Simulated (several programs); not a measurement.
What each method gives for TaNO (P2_1/c)

TaNO (started from an entry of an open crystallographic database), relaxed with r2SCAN in the unnamed code, was computed with several methods. It is monoclinic, P2_1/c (No. 14); a = 4.971 Å, b = 5.035 Å, c = 5.186 Å, β = 99.6° in the conventional setting, 10.66 Å³ an atom. Ta is surrounded by 3 O at 2.01–2.16 Å and 4 N at 2.05–2.17 Å; N is surrounded by 4 Ta at 2.05–2.17 Å; O is surrounded by 3 Ta at 2.01–2.16 Å. No spin polarisation and no zero-point or thermal motion.

```
Ta N O
1.0
     4.97141    0.00000    0.00649
     0.00000    5.03467    0.00000
    -0.87512    0.00000    5.11175
Ta N O
4 4 4
Direct
  0.29304 0.04529 0.21609
  0.70696 0.54529 0.28391
  0.70696 0.95471 0.78391
  0.29304 0.45471 0.71609
  0.44433 0.75599 0.47889
  0.55567 0.25599 0.02111
  0.55567 0.24401 0.52111
  0.44433 0.74401 0.97889
  0.06214 0.32577 0.34694
  0.93786 0.82577 0.15306
  0.93786 0.67423 0.65306
  0.06214 0.17423 0.84694
```

Gaps and times are for a single point on this cell; volume and bulk modulus come from each method's own relaxation or energy curve at fixed shape, which is too stiff where a cell has free coordinates or axes. Times are rough, from shared hosts (AMD EPYC 9R45 96-Core Processor; Arm Neoverse V1). A double dagger marks a value from a curve with shape and coordinates held. PM7 (MOPAC), GFN1-xTB (tblite) treat a cluster of cells at its zone centre, which samples few k points: where these miss a band edge, the gap comes out too large for that reason alone. Gaps from k meshes are read at a limited set of points (mesh, symmetry points, PBE's band edges), so each method's own least gap may be somewhat smaller. xTB and the PM methods were fitted mostly to molecules, and can miss a solid's gap by electronvolts. Minimal bases can be far off for gaps. Times of the plane-wave ladder aren't listed, since it ran on unlike processors and cards. d marks a direct gap, i an indirect one (no mark: not told apart), a dash a value that wasn't computed or didn't pass its checks.

| method | kind | gap (eV) | own volume (Å³/atom) | bulk modulus (GPa) | atoms computed | processor time |
| --- | --- | --- | --- | --- | --- | --- |
| PBEsol | semilocal | – | 10.57 | – | 12 | – |
| light PBE (260 eV and a coarse mesh) | light plane-wave | 1.94 i | – | – | 12 | 3.5 s |
| GFN1-xTB (tblite) | tight binding | 0.77 | 10.90‡ | 129‡ | cluster | – |
| LDA | semilocal | 1.86 i | 10.35 | – | 12 | – |
| PBE/SZV (CP2K) | small basis | 1.21 i | 10.80‡ | 300‡ | 12 | – |
| PBE | semilocal | 1.98 i | 10.86 | 296‡ | 12 | – |
| PBE+SOC | semilocal | 1.98 i | – | – | 12 | – |
| r2SCAN | semilocal | 2.35 i | 10.66 | 322‡ | 12 | – |
| PM7 (MOPAC) | semi-empirical | 3.41 | – | – | cluster | – |
| PBE/DZVP (CP2K) | small basis | 2.00 i | 10.69‡ | 299‡ | 12 | – |
| PBE0 | hybrid | 3.88 i | – | – | 12 | – |
| HSE06 | hybrid | 3.14 i | – | – | 12 | – |
| DDH-PBE0 | hybrid | 2.84 i | – | – | 12 | – |
| r2SCANh | hybrid | 3.05 i | – | – | 12 | – |

Against HSE06 (3.14 eV) and with closed or daggered gaps left aside, the nearest gap at the points sampled is that of r2SCANh (-0.09 eV) and the farthest that of GFN1-xTB (tblite) (-2.37 eV). HSE06 is only a yardstick of convenience, and nearness to it can be luck.

Volumes against r2SCAN's: PBEsol -0.9 %, LDA -2.9 %, PBE +1.9 %.

Runs without a result: GFN2-xTB (tblite) (single point), GLLB-SC (GPAW) (single point).

Only the rows marked +SOC include spin-orbit coupling.
